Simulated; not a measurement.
BaO:

```
Ba O
1.0
     0.00000    2.75000    2.75000
     2.75000    0.00000    2.75000
     2.75000    2.75000    0.00000
Ba O
1 1
Direct
  0.00000 0.00000 0.00000
  0.50000 0.50000 0.50000
```

- Program: an electronic-structure code
- Task: relaxation of cell and atoms
- Functional: RPBE
- Potentials or basis: built-in PAW
- Cutoff: 420 eV (not typed: the program's choice for these potentials)
- k mesh: 8 × 8 × 8
- Occupations: fermi-dirac, width 0.05 eV
- Spin: no spin polarisation

At the start: volume 20.80 Å³/atom.

Problem. Where does the relaxation end?

Solution. It ends after 7 steps and the volume is 22.42 Å³/atom (+7.8 %); space group Fm-3m (No. 225, to 0.05 Å).

The path:
| step | energy change (eV) | largest force (eV/Å) | volume (Å³) |
| --- | --- | --- | --- |
| 1 | 0.0000 | 0.0000 | 41.59 |
| 2 | 0.0041 | 0.0000 | 47.93 |
| 3 | -0.0444 | 0.0000 | 44.98 |
| 4 | -0.0454 | 0.0000 | 44.63 |
| 5 | -0.0523 | 0.0000 | 44.63 |
| 6 | -0.0522 | 0.0000 | 44.84 |
| 7 | -0.0525 | 0.0000 | 44.84 |

Final structure:
```
Ba O
1.0
     0.00000    2.81966    2.81966
     2.81966    0.00000    2.81966
     2.81966    2.81966    0.00000
Ba O
1 1
Direct
  0.00000 0.00000 0.00000
  0.50000 0.50000 0.50000
```

Caveat: the plane-wave basis is chosen anew once the cell has moved, so the energies of steps on either side of that aren't comparable; the PAW data sets come from PBE, with cores solved anew for the run's functional, which leaves a small shift of forces and pressure.

The RPBE cell relaxation behind this (2 atoms in its input) needed 1.9 s of wall time on 2 threads of AMD EPYC 9R45 (Zen 5), with a peak memory of 0.38 GiB. Launch command: `dft run input.yaml --threads 2 --pin off --max-ram 5632MiB --backend cpu --events-out ev --progress --plain --runs-dir out`. The host was shared, so the time is rough. The program was a development build.
